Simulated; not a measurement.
How far is PAW off for HgPt?

```xyz
2
Lattice="2.9710 0.0000 0.0000 0.0000 2.9710 0.0000 0.0000 0.0000 3.8250" Properties=species:S:1:pos:R:3 pbc="T T T"
Hg    0.0000    0.0000    0.0000
Pt    1.4855    1.4855    1.9125
```

Atoms are numbered in the order listed.

The geometry is COD entry 1523215, unchecked; take it as a test cell.

Spin–orbit coupling is left out, though it moves levels of the heavy atoms by tenths of an eV or more.

All numbers are computed: DFT, PBE, PAW with the program's default frozen-core files, scalar-relativistic; DFT, PBE, all-electron LAPW, scalar-relativistic.

For PAW: a Γ-centred 12×12×10 k mesh, Fermi–Dirac smearing of 0.03 eV, cutoff 420 eV, no spin polarisation. LAPW targets a basis error of 0.5 meV/atom. The runs share mesh, smearing and spin set-up. Plane-wave (PAW) pressures include the program's estimate of the Pulay term.

Stress and pressure are positive in compression.

Levels count from the Fermi level.

PAW results:

```tsv
quantity	PAW
pressure (GPa)	11.95
stress xx (GPa)	11.72
stress zz (GPa)	12.39
highest filled level at X (eV)	-1.748
lowest empty level at X (eV)	0.809
highest filled level at Z (eV)	-1.093
lowest empty level at Z (eV)	13.553
highest filled level at R (eV)	-1.064
lowest empty level at R (eV)	2.726
```

Question: What does LAPW (all electrons) give for the same quantities?

Answer: 
```csv
quantity,LAPW
pressure (GPa),11.91
stress xx (GPa),11.68
stress zz (GPa),12.37
highest filled level at X (eV),-1.747
lowest empty level at X (eV),0.809
highest filled level at Z (eV),-1.094
lowest empty level at Z (eV),13.553
highest filled level at R (eV),-1.063
lowest empty level at R (eV),2.727
```

Time and hardware: of two timed runs behind this (inputs of 2 atoms), the shorter took 21 s of wall time and the longer 2 min, on one thread (processor not recorded). Launch command: `dft run input.yaml --threads 1 --pin off --max-ram 2048MiB --backend cpu --events-out ev --progress --plain --runs-dir out`. The program was a development build.
